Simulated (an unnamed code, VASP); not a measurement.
# TiSe2 in VASP and in the unnamed code

File INCAR:

```
SYSTEM = TiSe2
ALGO = Normal
EDIFF = 1E-7
ENCUT = 520
GGA = PS
ISIF = 2
ISMEAR = -1
LASPH = .TRUE.
LCHARG = .FALSE.
LREAL = .FALSE.
LWAVE = .FALSE.
NBANDS = 19
NELM = 80
PREC = Accurate
SIGMA = 0.05
```

KPOINTS

```
k-points
0
G
  9 9 5
  0 0 0
```

Contents of POSCAR:

```
TiSe2
1.0
    3.5360000000      0.0000000000      0.0000000000
   -1.7680000000      3.0622658278      0.0000000000
    0.0000000000      0.0000000000      6.0040000000
Se Ti
2 1
Direct
    0.6666666667      0.3333333333      0.7448000000
    0.3333333333      0.6666666667      0.2552000000
    0.0000000000      0.0000000000      0.0000000000
```

input.yaml

```yaml
crystal:
  lattice:
    - [3.536, 0.0, 0.0]
    - [-1.768, 3.0622658278, 0.0]
    - [0.0, 0.0, 6.004]
  atoms:
    - { symbol: Se, position: [0.6666666667, 0.3333333333, 0.7448] }
    - { symbol: Se, position: [0.3333333333, 0.6666666667, 0.2552] }
    - { symbol: Ti, position: [0.0, 0.0, 0.0] }
hamiltonian:
  xc: pbesol
  pseudopotentials: { kind: paw }
kpoints:
  mp_grid: { grid: [9, 9, 5] }
scf:
  occupations: { method: fermi_dirac, width: 0.05 }
output:
  forces: true
  stress: true
  eigenvalues: true
  write_density: true
  write_potential: true
  elf: true
  volumetric_format: npy
```

Alike in both runs: task single point; functional PBEsol; k mesh 9 × 9 × 5; occupations fermi-dirac, width 0.05 eV; no spin polarisation.

```csv
,VASP,unnamed code
version,VASP 6.6.1,unnamed code
potentials or method,"VASP PAW PBE potentials, release 64 (Se, Ti_sv)",unnamed-code PAW
plane-wave cutoff (eV),520,420
valence electrons in the cell,24,44
```

The unnamed code gave:

| Property | Result |
| --- | --- |
| gap on the k mesh at the Fermi level (eV) | none |
| pressure (GPa) | -2.3 |
| largest component of the traceless stress (GPa) | 0.93 |
| rms of the force components (eV/Å) | 0.045 |

Problem. What did VASP give for the same quantities?

Solution. gap on the k mesh at the Fermi level (eV): none; pressure (GPa): -2.2; largest component of the traceless stress (GPa): 0.94; rms of the force components (eV/Å): 0.034.

Atom by atom the forces differ by 0.011 eV/Å (rms over components). A gap of «none» marks a metal or a gap that the smearing closes. The two sets of potentials don't hold the same shells in valence.

Caveats: this functional lacks dispersion, which binds the layers, so the pressure and a relaxed spacing across them are unreliable; the PAW data sets were made with another functional, which shifts forces and pressure a little (VASP); the PAW data sets come from PBE, with cores solved anew for the run's functional, which leaves a small shift of forces and pressure (unnamed code).

Time and hardware:

- unnamed code: 4.2 s of wall time on 2 threads of an Arm Neoverse V1, started by `dft run input.yaml --threads 2 --pin off --max-ram 5120MiB --backend cpu --events-out ev --progress --plain --runs-dir out`.

Each time is that of a single run on a host shared with other jobs, which can slow it. A run may also have computed things that aren't shown. The unnamed code was a development build. These times show the scale of the cost.
